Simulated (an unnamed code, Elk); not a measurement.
## Band table of HgS

```yaml
crystal:
  lattice:
    - [0.00000, 2.92900, 2.92900]
    - [2.92900, 0.00000, 2.92900]
    - [2.92900, 2.92900, 0.00000]
  atoms:
    - { symbol: Hg, position: [0.00000, 0.00000, 0.00000] }
    - { symbol: S, position: [0.75000, 0.75000, 0.75000] }
```

Atoms are numbered in the order listed.

The cell is COD entry 1011368, as deposited and not checked against the literature; nothing was relaxed.

Spin–orbit coupling is left out, though it moves levels of the heavy atoms by tenths of an eV or more.

Computed with DFT, PBE, all-electron APW+lo, Dirac cores, scalar-relativistic bands in Elk 11.2.3 with local patches.

Sampling and basis: a Γ-centred 8×8×8 k mesh, Fermi–Dirac smearing of 0.0272 eV, R·Kmax = 8 on the mean sphere radius, lmax = 10, no spin polarisation; Elk's stock basis has no local orbital for empty d or f shells, so empty levels can lie too high; the unnamed code's LAPW agrees with Elk's plain run of this crystal in finding no gap (where the two part, Elk's levels and gaps are left out).

Path points, in fractions of the reciprocal vectors: Γ (0.000, 0.000, 0.000), X (-0.500, -0.500, 0.000), U (-0.375, -0.375, 0.250), K (-0.375, 0.000, 0.375), L (0.000, 0.000, 0.500), W (-0.500, -0.250, 0.250). Levels in eV from the Fermi level; bands 4 to 17, counted from the lowest band of the run. The gap is zero.

```
# k(1/Å) point b4 b5 b6 b7 b8 b9 b10 b11 b12 b13 b14 b15 b16 b17
0.000 Γ -13.27 -7.10 -7.10 -7.10 -6.20 -6.20 -0.48 -0.02 -0.02 -0.02 6.04 6.04 6.04 9.96
0.153 - -13.24 -7.11 -7.08 -7.08 -6.21 -6.19 -1.03 -0.16 -0.16 0.56 5.69 6.19 6.19 10.48
0.306 - -13.14 -7.11 -7.01 -7.01 -6.24 -6.17 -1.74 -0.51 -0.51 1.34 5.01 6.63 6.63 9.75
0.460 - -13.00 -7.10 -6.90 -6.90 -6.27 -6.14 -2.46 -1.00 -1.00 2.09 4.36 7.27 7.27 8.83
0.613 - -12.84 -7.06 -6.76 -6.76 -6.26 -6.10 -3.19 -1.50 -1.50 2.70 3.87 8.06 8.06 8.31
0.766 - -12.70 -7.01 -6.62 -6.62 -6.17 -6.07 -3.91 -1.93 -1.93 3.07 3.58 8.22 8.95 8.95
0.919 - -12.59 -6.98 -6.52 -6.52 -6.05 -5.95 -4.54 -2.23 -2.23 3.19 3.46 8.41 9.82 9.82
1.073 X -12.56 -6.97 -6.47 -6.47 -6.04 -5.76 -4.87 -2.34 -2.34 3.21 3.43 8.53 10.27 10.27
1.199 - -12.56 -6.95 -6.49 -6.48 -6.05 -5.72 -4.91 -2.45 -2.29 3.26 3.61 8.46 9.88 10.06
1.325 - -12.56 -6.89 -6.53 -6.47 -6.08 -5.61 -5.03 -2.69 -2.13 3.30 4.12 8.33 9.21 9.57
1.452 U -12.57 -6.85 -6.59 -6.39 -6.12 -5.56 -5.11 -2.88 -1.90 3.31 4.71 8.15 8.59 9.18
1.583 - -12.58 -6.83 -6.63 -6.36 -6.16 -5.59 -5.09 -2.87 -1.90 3.41 4.94 7.51 8.48 9.55
1.715 - -12.58 -6.79 -6.67 -6.30 -6.22 -5.60 -5.05 -2.81 -1.99 3.56 5.29 6.70 8.49 9.87
1.846 - -12.58 -6.79 -6.67 -6.30 -6.22 -5.60 -5.05 -2.81 -1.99 3.56 5.29 6.70 8.49 9.87
1.977 - -12.58 -6.83 -6.63 -6.36 -6.16 -5.59 -5.09 -2.87 -1.90 3.41 4.94 7.51 8.48 9.55
2.109 K -12.57 -6.85 -6.59 -6.39 -6.12 -5.56 -5.11 -2.88 -1.90 3.31 4.71 8.15 8.59 9.18
2.251 - -12.61 -6.84 -6.67 -6.29 -6.17 -5.80 -4.92 -2.89 -1.57 3.24 5.21 7.52 7.99 9.70
2.393 - -12.68 -6.85 -6.77 -6.34 -6.20 -6.04 -4.52 -2.65 -1.21 3.02 5.59 6.72 7.52 10.78
2.535 - -12.78 -6.87 -6.85 -6.60 -6.23 -6.09 -3.96 -2.20 -0.86 2.65 5.98 6.02 7.15 10.29
2.677 - -12.91 -6.93 -6.92 -6.83 -6.24 -6.13 -3.28 -1.63 -0.56 2.18 5.54 6.37 6.82 10.07
2.820 - -13.04 -7.01 -7.00 -6.95 -6.23 -6.16 -2.53 -1.02 -0.32 1.64 5.34 6.53 6.56 10.18
2.962 - -13.16 -7.07 -7.06 -7.03 -6.22 -6.19 -1.76 -0.49 -0.15 1.06 5.47 6.27 6.43 10.62
3.104 - -13.25 -7.10 -7.09 -7.08 -6.20 -6.20 -1.01 -0.14 -0.05 0.45 5.81 6.10 6.16 10.42
3.246 Γ -13.27 -7.10 -7.10 -7.10 -6.20 -6.20 -0.48 -0.02 -0.02 -0.02 6.04 6.04 6.04 9.96
3.401 - -13.24 -7.09 -7.09 -7.09 -6.20 -6.20 -1.09 -0.09 -0.09 0.48 5.81 6.13 6.13 10.48
3.556 - -13.14 -7.05 -7.04 -7.04 -6.20 -6.20 -1.98 -0.27 -0.27 1.02 5.52 6.38 6.38 10.92
3.711 - -13.01 -6.98 -6.98 -6.93 -6.19 -6.19 -2.96 -0.52 -0.52 1.38 5.60 6.62 6.62 10.69
3.866 - -12.88 -6.94 -6.94 -6.68 -6.17 -6.17 -3.95 -0.76 -0.76 1.54 6.06 6.76 6.76 10.34
4.020 - -12.77 -6.91 -6.91 -6.27 -6.14 -6.14 -4.86 -0.93 -0.93 1.58 6.64 6.79 6.79 10.19
4.175 L -12.74 -6.90 -6.90 -6.13 -6.13 -5.79 -5.52 -0.99 -0.99 1.58 6.79 6.79 6.91 10.18
4.302 - -12.72 -6.89 -6.88 -6.16 -6.13 -5.78 -5.46 -1.24 -1.05 1.83 6.45 6.86 7.06 10.48
4.428 - -12.69 -6.88 -6.83 -6.23 -6.14 -5.77 -5.31 -1.76 -1.22 2.37 5.99 6.81 7.44 10.82
4.554 - -12.65 -6.84 -6.77 -6.27 -6.17 -5.74 -5.15 -2.30 -1.50 2.95 5.64 6.63 8.07 10.25
4.681 - -12.60 -6.80 -6.71 -6.28 -6.22 -5.67 -5.05 -2.69 -1.83 3.41 5.44 6.52 8.59 9.76
4.807 - -12.57 -6.77 -6.65 -6.29 -6.26 -5.53 -5.08 -2.84 -2.17 3.70 5.34 6.62 8.26 10.23
4.934 W -12.56 -6.77 -6.61 -6.32 -6.26 -5.42 -5.16 -2.83 -2.33 3.80 5.31 6.76 7.94 10.63
5.068 - -12.56 -6.80 -6.60 -6.39 -6.18 -5.47 -5.12 -2.76 -2.34 3.70 4.81 7.39 8.03 10.57
5.202 - -12.56 -6.87 -6.55 -6.44 -6.10 -5.59 -5.02 -2.59 -2.34 3.49 4.11 8.25 8.49 10.44
5.336 - -12.56 -6.94 -6.50 -6.47 -6.05 -5.71 -4.91 -2.42 -2.34 3.29 3.61 8.45 9.62 10.32
5.470 X -12.56 -6.97 -6.47 -6.47 -6.04 -5.76 -4.87 -2.34 -2.34 3.21 3.43 8.53 10.27 10.27
```

Wall time with 2 atoms in the input: unnamed code, 11 s, on one thread (processor not recorded). The unnamed code was a development build.
